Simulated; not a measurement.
KCl: changes ranked by their effect on the pressure

```xyz
2
Lattice="0.0000 3.1561 3.1561 3.1561 0.0000 3.1561 3.1561 3.1561 0.0000" Properties=species:S:1:pos:R:3 pbc="T T T"
K     0.0000    0.0000    0.0000
Cl    3.1561    3.1561    3.1561
```

Atom numbers follow the list: K1, Cl2.

Conventional cell: a = 6.312 Å, b = 6.312 Å, c = 6.312 Å, α = 90.00°, β = 90.00°, γ = 90.00°. K (atom 1) is surrounded by 6 Cl at 3.16 Å. Around Cl (atom 2) lie 6 K at 3.16 Å.

Structure: COD 9003114, as refined from experiment and not relaxed.

All numbers below come from DFT, PBE, all-electron LAPW, scalar-relativistic.

Sampling and basis: a Γ-centred 7×7×7 k mesh, Fermi–Dirac smearing of 0.03 eV, basis error target 0.5 meV/atom, no spin polarisation.

In this reference run the pressure is 0.6 GPa (positive in compression). Each change below is made alone, on the same k mesh, with fractional coordinates held unless an atom is moved; x, y and z are the Cartesian axes.

Question: Order the changes by the shift of the pressure, most negative first.
A. functional lda
B. volume scaled by 0.98
C. no relativity
D. functional pbesol
E. volume scaled by 1.02
F. functional r2scan

Answer: A (-2.7 GPa), D (-1.1 GPa), F (-0.8 GPa), E (-0.4 GPa), C (0.0 GPa), B (+0.4 GPa).

Timing: 7 timed runs behind this (inputs of 2 atoms) took 4.5 to 11 s of wall time each (median 5.2 s), on one thread of Intel Xeon Platinum 8488C (Sapphire Rapids), where recorded. Launch command: `dft run input.yaml --threads 1 --pin off --max-ram 2048MiB --backend cpu --events-out ev --progress --plain --runs-dir out`. Some hosts were shared with other jobs. The program was a development build.
